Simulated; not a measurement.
## Band structure of GdIr2

```xyz
6
Lattice="0.0000 3.7750 3.7750 3.7750 0.0000 3.7750 3.7750 3.7750 0.0000" Properties=species:S:1:pos:R:3 pbc="T T T"
Gd    3.7750    3.7750    3.7750
Gd    5.6625    5.6625    5.6625
Ir    0.9437    0.9437    0.9437
Ir    0.9437    2.8312    2.8312
Ir    2.8312    2.8312    0.9437
Ir    2.8312    0.9437    2.8312
```

Atom numbers follow the list: Gd1, Gd2, Ir3, Ir4, Ir5, Ir6.

The cell is COD entry 2310173, as deposited and not checked against the literature; nothing was relaxed.

Semilocal functionals without a Hubbard term describe localised f shells poorly; where the shell is localised, the real material differs.

The magnetic state is the one reached from the start moments; no search over orders was made, so it needn't be the ground state.

Spin–orbit coupling is left out, though it moves levels of the heavy atoms by tenths of an eV or more.

The calculation used DFT, PBE, all-electron LAPW, scalar-relativistic.

The runs use a Γ-centred 8×8×8 k mesh, Fermi–Dirac smearing of 0.03 eV, basis error target 1 meV/atom, spin-polarised from start moments Gd1 7, Gd2 7 μB, ending with a cell moment of 14.05 μB.

Points in fractions of the reciprocal vectors of this cell: Γ (0, 0, 0), X (0.5, 0, 0.5), U (0.625, 0.25, 0.625), K (0.375, 0.375, 0.75), L (0.5, 0.5, 0.5), W (0.5, 0.25, 0.75). The path joins them by straight lines in the order Γ–X–U–K–Γ–L–W–X; legs that retrace an earlier one aren't tabulated. Energies are in eV from the Fermi level.

Problem. List the spin-down levels at L between -14 and 8 eV.

Solution. -7.35, -5.13 (×2), -4.99, -4.80, -4.41, -3.57 (×2), -3.26, -3.15, -3.04 (×2), -2.95 (×2), -2.26 (×2), -0.93, -0.83 (×2), -0.28 (×2), 0.50, 0.68 (×2), 1.01, 1.08, 1.14 (×2), 1.15 (×2), 1.23, 1.24, 1.24, 1.35 (×2), 1.87 (×2), 2.14, 2.28, 2.51 (×2), 3.44 (×2), 3.96, 6.49, 6.91 (×2), 7.70 (×2).

Problem. List the spin-up levels at K between -14 and 8 eV.

Solution. -6.52, -5.75, -4.78, -4.64, -4.38 (×2), -4.32, -4.24, -4.22, -4.18, -4.15, -4.12, -4.08, -4.07 (×2), -4.07, -4.01, -3.96 (×2), -3.87, -3.78, -3.76, -3.63, -3.50, -3.04, -2.88, -2.84, -2.73, -2.08, -1.91, -1.76, -1.70, -1.10, -1.08, -0.25, 0.14, 0.88, 1.11, 2.12, 2.32, 2.91, 3.16, 3.54, 4.07, 4.66, 4.95, 5.20, 5.73, 7.56, 7.97.

Problem. List the spin-up levels at U between -14 and 8 eV.

Solution. -6.52, -5.75, -4.78, -4.64, -4.38 (×2), -4.32, -4.24, -4.22, -4.18, -4.15, -4.12, -4.08, -4.07 (×2), -4.07, -4.01, -3.96 (×2), -3.87, -3.78, -3.76, -3.63, -3.50, -3.04, -2.88, -2.84, -2.73, -2.08, -1.91, -1.76, -1.70, -1.10, -1.08, -0.25, 0.14, 0.88, 1.11, 2.12, 2.32, 2.91, 3.16, 3.54, 4.07, 4.66, 4.95, 5.20, 5.73, 7.56, 7.97.

Problem. What is the band gap?

Solution. none: bands cross the Fermi level, a metal.

Cost: the run behind this (6 atoms in its input) took 6.5 min of wall time on 2 threads (processor not recorded). The program was a development build.
